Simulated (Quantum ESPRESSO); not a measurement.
# MgO (Periclase): modes at Γ and the response to a field

Aim: the zone-centre modes of MgO (Periclase).

Method: DFT PBE, scalar-relativistic, plane waves, GBRV ultrasoft pseudopotentials, in Quantum ESPRESSO 7.5.

The experiments to compare with:

“Study on Pyrolysis Characteristics of Phosphate Tailings under H2O Atmosphere” (2024, pmc:11084758) reports for MgO, rocksalt, by powder XRD, Rietveld refinement (phase in multiphase steam-pyrolysed phosphate tailings): lattice constant a 4.21322 ± 5e-05 Å [refined as one phase in multiphase pyrolysed phosphate tailings, not a pure sample].

For MgO, rocksalt (wedged single crystal slab, 295 K), “Infrared Optical Properties of Ferropericlase (Mg1-xFexO): Experiment and Theory” (2007, arxiv:0704.2267) gives, by infrared reflectance, oscillator fit: ε∞ (high-frequency dielectric constant) 2.95 ± 0.1; infrared mode (TO phonon at Gamma (T1u)) 396.5 cm⁻¹.

Most raw output is cut from this account.

The database entry behind the starting cell differs from later determinations by our own check (about 0.1 % long), so it need not match the best structure at ambient conditions.

### 1. The starting structure

It takes space group Fm-3m (No. 225, cubic). The conventional cell has a = 4.217 Å, b = 4.217 Å, c = 4.217 Å, α = 90.00°, β = 90.00°, γ = 90.00°. Nearest to Mg lie 6 O at 2.11 Å. Nearest to O lie 6 Mg at 2.11 Å. Farther neighbours and most contacts between anions are not listed.

### 2. A probe with smearing

Before anything dear is run, a loose run with smearing shows whether this is a metal and how far the cell is from rest.

probe.in

```
 &control
    calculation='scf',
    prefix='x',
    outdir='./tmp',
    pseudo_dir='./pseudo',
    tprnfor=.true.,
    tstress=.true.,
    verbosity='high',
 /
 &system
    ibrav=0,
    nat=2,
    ntyp=2,
    ecutwfc=55.0,
    ecutrho=440.0,
    occupations='smearing',
    smearing='gaussian',
    degauss=0.01,
 /
 &electrons
    conv_thr=1.0d-07,
    mixing_beta=0.7,
    electron_maxstep=100,
 /
ATOMIC_SPECIES
 Mg     24.3050  Mg.upf
 O      15.9990  O.upf
CELL_PARAMETERS angstrom
    -2.108500000    0.000000000    2.108500000
     0.000000000    2.108500000    2.108500000
    -2.108500000    2.108500000    0.000000000
ATOMIC_POSITIONS crystal
 Mg     0.000000000   0.000000000   0.000000000
 O      0.500000000   0.500000000   0.500000000
K_POINTS automatic
 8 8 8 0 0 0
```

The run is started by

```
> OMP_NUM_THREADS=1 mpirun -n 4 pw.x -nk 4 -in probe.in > probe.out
```

Elapsed: 2.5 s, on 4 MPI ranks of Intel Xeon Gold 6455B (Sapphire Rapids), shared host.

Numbers from this step:

```yaml
volume_per_atom: 9.374 Å³
pressure: 4.183 GPa
gap_on_the_k_mesh: 4.734 eV
```

A gap of 4.7 eV opens on this mesh, so the crystal is taken as an insulator; the start stands at 4.2 GPa.

### 3. Relaxing the cell and atoms

The relaxation runs at a cutoff a fifth above that of the response, since stress converges more slowly with the basis than frequencies do. Forces and stress are brought to rest with tight thresholds.

relax.in

```
 &control
    calculation='vc-relax',
    prefix='x',
    outdir='./tmp',
    pseudo_dir='./pseudo',
    tprnfor=.true.,
    tstress=.true.,
    forc_conv_thr=2.0d-05,
    etot_conv_thr=1.0d-07,
    nstep=40,
 /
 &system
    ibrav=0,
    nat=2,
    ntyp=2,
    ecutwfc=66,
    ecutrho=528.0,
    occupations='fixed',
    nbnd=10,
 /
 &electrons
    conv_thr=1.0d-11,
    mixing_beta=0.7,
    electron_maxstep=100,
 /
 &ions
 /
 &cell
    press_conv_thr=0.2,
 /
ATOMIC_SPECIES
 Mg     24.3050  Mg.upf
 O      15.9990  O.upf
CELL_PARAMETERS angstrom
    -2.108500000    0.000000000    2.108500000
     0.000000000    2.108500000    2.108500000
    -2.108500000    2.108500000    0.000000000
ATOMIC_POSITIONS crystal
 Mg     0.000000000   0.000000000   0.000000000
 O      0.500000000   0.500000000   0.500000000
K_POINTS automatic
 10 10 10 0 0 0
```

The run is started by

```
> OMP_NUM_THREADS=1 mpirun -n 4 pw.x -nk 4 -in relax.in > relax.out
```

It took 9.9 s on 4 MPI ranks; 38 s of CPU time.

The steps of the relaxation:

| step | energy less that of the first step (eV) | largest force (eV/Å) | pressure (GPa) | volume (Å³) |
| --- | --- | --- | --- | --- |
| 1 | 0.0000 | 0.0000 | 4.25 | 18.75 |
| 2 | -0.0064 | 0.0000 | 0.81 | 19.16 |
| 3 | -0.0066 | 0.0000 | 0.03 | 19.26 |
| 4 | -0.0066 | 0.0000 | 0.00 | 19.26 |
| 5 | -0.0068 | 0.0000 | -0.01 | 19.26 |

| conventional cell, symmetrised | before | after | change |
| --- | --- | --- | --- |
| a (Å) | 4.217 | 4.255 | +0.9 % |
| b (Å) | 4.217 | 4.255 | +0.9 % |
| c (Å) | 4.217 | 4.255 | +0.9 % |
| volume (Å³/atom) | 9.37 | 9.63 | +2.7 % |

The relaxed structure:

```
CELL_PARAMETERS angstrom
-2.12754 0.00000 2.12754
0.00000 2.12754 2.12754
-2.12754 2.12754 0.00000
ATOMIC_POSITIONS crystal
Mg 0.00000 0.00000 0.00000
O 0.50000 0.50000 0.50000
```

The last row of the table of steps is pw.x's closing run on a basis chosen anew for the final cell, so its energy can jump.

Read from the output:

- volume per atom: 9.630 Å³
- pressure: -0.006000 GPa
- gap on the k-mesh: 4.476 eV

The volume changes by +2.7 % from the cell with which this run began.

### 4. Self-consistent run for the response

The response is built on this ground state, so it is converged far tighter than an energy would need. With a gap, occupations are fixed, which also allows the response to an electric field.

scf.in

```
 &control
    calculation='scf',
    prefix='x',
    outdir='./tmp',
    pseudo_dir='./pseudo',
    tprnfor=.true.,
    tstress=.true.,
 /
 &system
    ibrav=0,
    nat=2,
    ntyp=2,
    ecutwfc=55.0,
    ecutrho=440.0,
    occupations='fixed',
    nbnd=10,
 /
 &electrons
    conv_thr=1.0d-12,
    mixing_beta=0.7,
    electron_maxstep=100,
 /
ATOMIC_SPECIES
 Mg     24.3050  Mg.upf
 O      15.9990  O.upf
CELL_PARAMETERS angstrom
    -2.127540829    0.000000000    2.127540829
     0.000000000    2.127540829    2.127540829
    -2.127540829    2.127540829    0.000000000
ATOMIC_POSITIONS crystal
 Mg     0.000000000   0.000000000   0.000000000
 O      0.500000000   0.500000000   0.500000000
K_POINTS automatic
 12 12 12 0 0 0
```

The run is started by

```
> OMP_NUM_THREADS=1 mpirun -n 4 pw.x -nk 4 -in scf.in > scf.out
```

The job ended after 3.6 s (4 MPI ranks; 13 s of CPU time).

Read from the output:

```
pressure : -0.1000 GPa
```

The cell stands at -0.10 GPa, close enough for phonons.

### 5. Linear response at Γ

At q = 0 one unit cell holds all displacements; symmetry groups them into irreducible representations that are solved one by one. The response to a field gives ε∞ and the Born charges, which polar modes need.

ph.in

```
phonons
 &inputph
    prefix='x',
    outdir='./tmp',
    fildyn='g.dyn',
    tr2_ph=1.0d-18,
    epsil=.true.,
 /
0.000000000000 0.000000000000 0.000000000000
```

The run is started by

```
> OMP_NUM_THREADS=1 mpirun -n 4 ph.x -nk 4 -in ph.in > ph.out
```

Wall time 45 s (4 MPI ranks); 2.9 min of CPU time.

This step gave:

* miss of the charge sum rule: 0.001990 e
* largest acoustic frequency at the zone centre before the sum rule: -7.75 cm⁻¹
* highest optical zone-centre mode (no LO-TO term): 365.8 cm⁻¹
* lowest optical zone-centre mode: 365.8 cm⁻¹
* mean high-frequency dielectric constant: 3.239
* largest Born charge in size (third of the trace): 2.002 e

Born charge (rows field, columns displacement), before the sum rule (e), principal values of the symmetric part by kind of site:

| atom | atoms with these values | low | middle | high | mean |
| --- | --- | --- | --- | --- | --- |
| Mg1 | 1 | 2.00 | 2.00 | 2.00 | 2.00 |
| O2 | 1 | -2.00 | -2.00 | -2.00 | -2.00 |

In full for Mg1:

```
2.00 0.00 0.00
0.00 2.00 0.00
0.00 0.00 2.00
```

High-frequency dielectric tensor:

```
3.24 0.00 0.00
0.00 3.24 0.00
0.00 0.00 3.24
```

The acoustic modes at Γ come out as far as 7.8 cm⁻¹ from zero, where they should vanish, a small numerical error; the Born charges miss their sum rule by 0.0020 e, which is good.

### 6. Zone-centre analysis

A rigid shift of the crystal must cost nothing, but grids and finite bases break this; the acoustic sum rule is imposed before the matrix is diagonalised again. With Born charges the intensities follow, and the static dielectric tensor.

dynmat.in

```
 &input
    fildyn='g.dyn',
    asr='simple',
    fileig='dynmat.eig',
    lperm=.true.,
 /
```

The run is started by

```
> dynmat.x -in dynmat.in > dynmat.out
```

It took 0.72 s on 1 thread.

Read from the output:

```yaml
highest_optical_zone_centre_mode_no_lo_to_term: 365.9 cm⁻¹
lowest_optical_zone_centre_mode: 365.9 cm⁻¹
mean_static_dielectric_constant: 11.16
```

Unit eigenvectors of the mass-weighted matrix after the sum rule; no LO-TO term. The modes at Γ (shares of kinetic energy by element, %):

| mode | frequency (cm⁻¹) | symmetry | Mg % | O % |
| --- | --- | --- | --- | --- |
| 1 | 0.0 | acoustic | 60 | 40 |
| 2 | 0.0 | acoustic | 60 | 40 |
| 3 | 0.0 | acoustic | 60 | 40 |
| 4 | 365.9 | T1u | 40 | 60 |
| 5 | 365.9 | T1u | 40 | 60 |
| 6 | 365.9 | T1u | 40 | 60 |

Displacements in mode 5 (365.9 cm⁻¹), the largest set to 1:
```
Mg1  0.00  0.00 -0.66
O2   0.00  0.00  1.00
```

Degenerate modes summed, no LO-TO term. Lines of the infrared spectrum (strongest = 100):

| position (cm⁻¹) | lines merged | label | IR intensity, relative |
| --- | --- | --- | --- |
| 366 | 3 | T1u | 100 |

Static dielectric tensor (ions relaxed, fixed cell):

```
11.16  0.00  0.00
 0.00 11.16  0.00
 0.00  0.00 11.16
```

The rule moves no optical mode by more than 0.1 cm⁻¹.

### 7. A frozen mode

The atoms are moved along one mode, by 0.015 Å at most in any Cartesian component, and the restoring forces give its frequency without the response code: a check of the response kernel of this functional.

frozen.in, as its differences from scf.in of step 4:

```diff
@@ -6,3 +6,2 @@
     tprnfor=.true.,
-    tstress=.true.,
  /
@@ -18,3 +17,3 @@
  &electrons
-    conv_thr=1.0d-12,
+    conv_thr=1.0d-11,
     mixing_beta=0.7,
@@ -30,4 +29,4 @@
 ATOMIC_POSITIONS crystal
- Mg     0.000000000   0.000000000   0.000000000
- O      0.500000000   0.500000000   0.500000000
+ Mg     0.002320198  -0.002320198   0.002320198
+ O      0.496474803   0.503525197   0.496474803
 K_POINTS automatic
```

The run is started by

```
> OMP_NUM_THREADS=1 mpirun -n 4 pw.x -nk 4 -in frozen.in > frozen.out
```

Elapsed: 4.8 s, on 4 MPI ranks; 18 s of CPU time.

Read from the output:

```yaml
frequency_from_the_forces: 366.7 cm⁻¹
frequency_from_linear_response: 365.9 cm⁻¹
```

The forces give 366.7 cm⁻¹ against 365.9 cm⁻¹ from linear response after the sum rule.

### 8. The LO-TO splitting (1 0 0)

A longitudinal polar mode sets up a macroscopic field that stiffens it; the term hangs on the direction from which q goes to zero.

dynmat.in

```
 &input
    fildyn='g.dyn',
    asr='simple',
    fileig='dynmat.eig',
    q(1)=1.0,
    q(2)=0.0,
    q(3)=0.0,
 /
```

The run is started by

```
> dynmat.x -in dynmat.in > dynmat.out
```

Elapsed: 0.66 s, on 1 thread.

Numbers from this step:

```
highest mode moved by the LO-TO term : 679.1 cm⁻¹
```

Zone-centre frequencies as printed; negative means imaginary. Modes:

| mode | frequency (cm⁻¹) |
| --- | --- |
| 1 | 0 |
| 2 | 0 |
| 3 | 0 |
| 4 | 365.9 |
| 5 | 365.9 |
| 6 | 679.1 |

The field moves one mode, from 366 to 679 cm⁻¹; the others stay.

### 9. Self-consistent run for the response, volume × 0.94

Bonds stiffen under compression, so frequencies follow the volume; the atoms are not relaxed anew.

Edit scf.in of step 4 so:

```diff
@@ -26,5 +26,5 @@
 CELL_PARAMETERS angstrom
-    -2.127540829    0.000000000    2.127540829
-     0.000000000    2.127540829    2.127540829
-    -2.127540829    2.127540829    0.000000000
+    -2.084109442    0.000000000    2.084109442
+     0.000000000    2.084109442    2.084109442
+    -2.084109442    2.084109442    0.000000000
 ATOMIC_POSITIONS crystal
```

The run is started by

```
> OMP_NUM_THREADS=1 mpirun -n 4 pw.x -nk 4 -in scf.in > scf.out
```

Elapsed: 4.7 s, on 4 MPI ranks; 15 s of CPU time.

This step gave:

- volume per atom: 9.052 Å³
- pressure: 10.38 GPa
- gap on the k-mesh: 5.080 eV

### 10. Zone-centre response, volume × 0.94

It starts from a fresh copy of the ground state of step 9.

Edit ph.in of step 5 so:

```diff
@@ -4,3 +4,3 @@
     outdir='./tmp',
-    fildyn='g.dyn',
+    fildyn='s.dyn',
     tr2_ph=1.0d-18,
```

The run is started by

```
> OMP_NUM_THREADS=1 mpirun -n 4 ph.x -nk 4 -in ph.in > ph.out
```

Wall time 58 s (4 MPI ranks).

Numbers from this step:

| Property | Result |
| --- | --- |
| miss of the charge sum rule | 0.002040 e |
| largest acoustic frequency at the zone centre before the sum rule | -6.15 cm⁻¹ |
| highest optical zone-centre mode (no LO-TO term) | 423.1 cm⁻¹ |
| lowest optical zone-centre mode | 423.1 cm⁻¹ |
| mean high-frequency dielectric constant | 3.167 |
| largest Born charge in size (third of the trace) | 1.976 e |

Born charge (rows field, columns displacement), before the sum rule (e), principal values of the symmetric part by kind of site:

| atom | atoms with these values | low | middle | high | mean |
| --- | --- | --- | --- | --- | --- |
| Mg1 | 1 | 1.98 | 1.98 | 1.98 | 1.98 |
| O2 | 1 | -1.97 | -1.97 | -1.97 | -1.97 |

In full for Mg1:

```
1.98 0.00 0.00
0.00 1.98 0.00
0.00 0.00 1.98
```

High-frequency dielectric tensor:

```
3.17 0.00 0.00
0.00 3.17 0.00
0.00 0.00 3.17
```

The highest optical mode without the LO-TO term lies at 423.1 cm⁻¹.

### 11. Self-consistent run for the response, volume × 0.97

Edit scf.in of step 9 so:

```diff
@@ -26,5 +26,5 @@
 CELL_PARAMETERS angstrom
-    -2.084109442    0.000000000    2.084109442
-     0.000000000    2.084109442    2.084109442
-    -2.084109442    2.084109442    0.000000000
+    -2.106049048    0.000000000    2.106049048
+     0.000000000    2.106049048    2.106049048
+    -2.106049048    2.106049048    0.000000000
 ATOMIC_POSITIONS crystal
```

The run is started by

```
> OMP_NUM_THREADS=1 mpirun -n 4 pw.x -nk 4 -in scf.in > scf.out
```

Run time: 4.8 s. Hardware: 4 MPI ranks; 15 s of CPU time.

Numbers from this step:

| Property | Result |
| --- | --- |
| volume per atom | 9.341 Å³ |
| pressure | 4.739 GPa |
| gap on the k-mesh | 4.768 eV |

### 12. Zone-centre response, volume × 0.97

It starts from a fresh copy of the ground state of step 11.

ph.in is that of step 10.

The run is started by

```
> OMP_NUM_THREADS=1 mpirun -n 4 ph.x -nk 4 -in ph.in > ph.out
```

Run time: 60 s. Hardware: 4 MPI ranks.

This step gave:

- miss of the charge sum rule: 0.002010 e
- largest acoustic frequency at the zone centre before the sum rule: -7.23 cm⁻¹
- highest optical zone-centre mode (no LO-TO term): 393.9 cm⁻¹
- lowest optical zone-centre mode: 393.9 cm⁻¹
- mean high-frequency dielectric constant: 3.202
- largest Born charge in size (third of the trace): 1.989 e

Born charge (rows field, columns displacement), before the sum rule (e), principal values of the symmetric part by kind of site:

| atom | atoms with these values | low | middle | high | mean |
| --- | --- | --- | --- | --- | --- |
| Mg1 | 1 | 1.99 | 1.99 | 1.99 | 1.99 |
| O2 | 1 | -1.99 | -1.99 | -1.99 | -1.99 |

In full for O2:

```
-1.99  0.00  0.00
 0.00 -1.99  0.00
 0.00  0.00 -1.99
```

The highest optical mode without the LO-TO term lies at 393.9 cm⁻¹, -29.2 from the run before.

### 13. Ground state, volume × 1.03

Edit scf.in of step 11 so:

```diff
@@ -26,5 +26,5 @@
 CELL_PARAMETERS angstrom
-    -2.106049048    0.000000000    2.106049048
-     0.000000000    2.106049048    2.106049048
-    -2.106049048    2.106049048    0.000000000
+    -2.148606960    0.000000000    2.148606960
+     0.000000000    2.148606960    2.148606960
+    -2.148606960    2.148606960    0.000000000
 ATOMIC_POSITIONS crystal
```

The run is started by

```
> OMP_NUM_THREADS=1 mpirun -n 4 pw.x -nk 4 -in scf.in > scf.out
```

It took 5.1 s on 4 MPI ranks.

This step gave:

- volume per atom: 9.919 Å³
- pressure: -4.255 GPa
- gap on the k-mesh: 4.205 eV

(Part 1 of 2 ends here.)

[Host names and launcher messages were left out of these logs when they were recorded.]

[Logs are printed without paths, hosts, clocks, repeated set-up lines and the standing remarks that a program may print on its own settings, such as how far it seeks lower states.]

[Hosts, paths, dates, database ids (printed as entryN), source tags and the programs' standing remarks are cut or masked in the printed files.]
